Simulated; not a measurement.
**Na₂CaMgP₂O₈, one structure, two calculations**

Cell: an entry of the Crystallography Open Database (COD), its atoms then relaxed with PBE in this cell.

```cif
data_structure
_symmetry_space_group_name_H-M 'P 1'
_symmetry_Int_Tables_number 1
_cell_length_a 9.1200
_cell_length_b 5.1980
_cell_length_c 13.3700
_cell_angle_alpha 90.000
_cell_angle_beta 90.780
_cell_angle_gamma 90.000
_cell_volume 633.76
loop_
_atom_site_label
_atom_site_type_symbol
_atom_site_fract_x
_atom_site_fract_y
_atom_site_fract_z
_atom_site_occupancy
Na1 Na 0.57718 0.28532 0.38735 1
Na2 Na 0.42282 0.78532 0.11265 1
Na3 Na 0.42282 0.71468 0.61265 1
Na4 Na 0.57718 0.21468 0.88735 1
Na5 Na 0.08757 0.78240 0.41363 1
Na6 Na 0.91243 0.28240 0.08637 1
Na7 Na 0.91243 0.21760 0.58637 1
Na8 Na 0.08757 0.71760 0.91363 1
Ca9 Ca 0.22304 0.31686 0.24839 1
Ca10 Ca 0.77696 0.81686 0.25161 1
Ca11 Ca 0.77696 0.68314 0.75161 1
Ca12 Ca 0.22304 0.18314 0.74839 1
Mg13 Mg 0.25587 0.26009 0.50358 1
Mg14 Mg 0.74413 0.76009 0.99642 1
Mg15 Mg 0.74413 0.73991 0.49642 1
Mg16 Mg 0.25587 0.23991 0.00358 1
P17 P 0.41223 0.77733 0.37390 1
P18 P 0.58777 0.27733 0.12610 1
P19 P 0.58777 0.22267 0.62610 1
P20 P 0.41223 0.72267 0.87390 1
P21 P 0.92208 0.27148 0.36447 1
P22 P 0.07792 0.77148 0.13553 1
P23 P 0.07792 0.72852 0.63553 1
P24 P 0.92208 0.22852 0.86447 1
O25 O 0.39227 0.65218 0.27067 1
O26 O 0.60773 0.15218 0.22933 1
O27 O 0.60773 0.34782 0.72933 1
O28 O 0.39227 0.84782 0.77067 1
O29 O 0.93478 0.20044 0.25349 1
O30 O 0.06522 0.70044 0.24651 1
O31 O 0.06522 0.79956 0.74651 1
O32 O 0.93478 0.29956 0.75349 1
O33 O 0.33257 0.04541 0.37945 1
O34 O 0.66743 0.54541 0.12055 1
O35 O 0.66743 0.95459 0.62055 1
O36 O 0.33257 0.45459 0.87945 1
O37 O 0.82541 0.51352 0.37891 1
O38 O 0.17459 0.01352 0.12109 1
O39 O 0.17459 0.48648 0.62109 1
O40 O 0.82541 0.98648 0.87891 1
O41 O 0.07835 0.32196 0.40895 1
O42 O 0.92165 0.82196 0.09105 1
O43 O 0.92165 0.67804 0.59105 1
O44 O 0.07835 0.17804 0.90895 1
O45 O 0.57787 0.81577 0.39818 1
O46 O 0.42213 0.31577 0.10182 1
O47 O 0.42213 0.18423 0.60182 1
O48 O 0.57787 0.68423 0.89818 1
O49 O 0.34412 0.59588 0.45267 1
O50 O 0.65588 0.09588 0.04733 1
O51 O 0.65588 0.40412 0.54733 1
O52 O 0.34412 0.90412 0.95267 1
O53 O 0.85480 0.03808 0.42084 1
O54 O 0.14520 0.53808 0.07916 1
O55 O 0.14520 0.96192 0.57916 1
O56 O 0.85480 0.46192 0.92084 1
```

Sites (sets of like atoms) are named by element and the number of their first atom in this list.

First run. Computed with an electronic-structure code: DFT, PBE, plane waves and PAW, scalar-relativistic, 420 eV cutoff, Γ-centred 3×5×2 k-points, Fermi–Dirac smearing 0.02 eV.

```csv
site,atom,V_zz (10²¹ V/m²),η
Na1,1,-1.68,0.34
Na5,5,-0.87,0.80
Ca,9,-1.85,0.40
Mg,13,-0.61,0.19
P17,17,-1.32,0.27
P21,21,-1.43,0.71
O25,25,8.18,0.07
O29,29,8.08,0.27
O33,33,8.84,0.13
O37,37,8.81,0.14
O41,41,8.69,0.15
O45,45,8.92,0.10
O49,49,8.82,0.04
O53,53,8.79,0.16
```

Second run. The same atoms and settings, except that the gradients are read without the response of the frozen cores to their surroundings (frozen_core: stored), which the first run includes.

(1) Given the first result, estimate the second.

## Answers

(1) 

| site | atom | V_zz | η | change of V_zz |
| --- | --- | --- | --- | --- |
| Na1 | 1 | -1.66 | 0.34 | +0.02 |
| Na5 | 5 | -0.86 | 0.80 | +0.01 |
| Ca | 9 | -1.84 | 0.41 | +0.01 |
| Mg | 13 | -0.63 | 0.20 | -0.02 |
| P17 | 17 | -1.34 | 0.31 | -0.02 |
| P21 | 21 | -1.45 | 0.69 | -0.02 |
| O25 | 25 | 8.45 | 0.07 | +0.27 |
| O29 | 29 | 8.34 | 0.27 | +0.26 |
| O33 | 33 | 9.11 | 0.13 | +0.27 |
| O37 | 37 | 9.08 | 0.14 | +0.27 |
| O41 | 41 | 8.97 | 0.15 | +0.28 |
| O45 | 45 | 9.20 | 0.10 | +0.28 |
| O49 | 49 | 9.09 | 0.04 | +0.27 |
| O53 | 53 | 9.06 | 0.16 | +0.27 |

The largest change of V_zz is on O45, from 8.92 to 9.20. In per cent, |V_zz| changes by -1 on Na, 0 on Ca, +3 on Mg, +2 on P, +3 on O (all sites that start above 0.5).

Of two timed runs behind this (inputs of 56 atoms), the shorter needed 50 s of wall time and the longer 4.5 min, on 4 threads of AMD EPYC 7R43 (Zen 3). Launch command: `dft run input.yaml --threads 4 --pin off --max-ram 8192MiB --backend cpu --events-out ev --progress --plain --runs-dir out`. The hosts were shared, so the times are rough. The program was a development build.
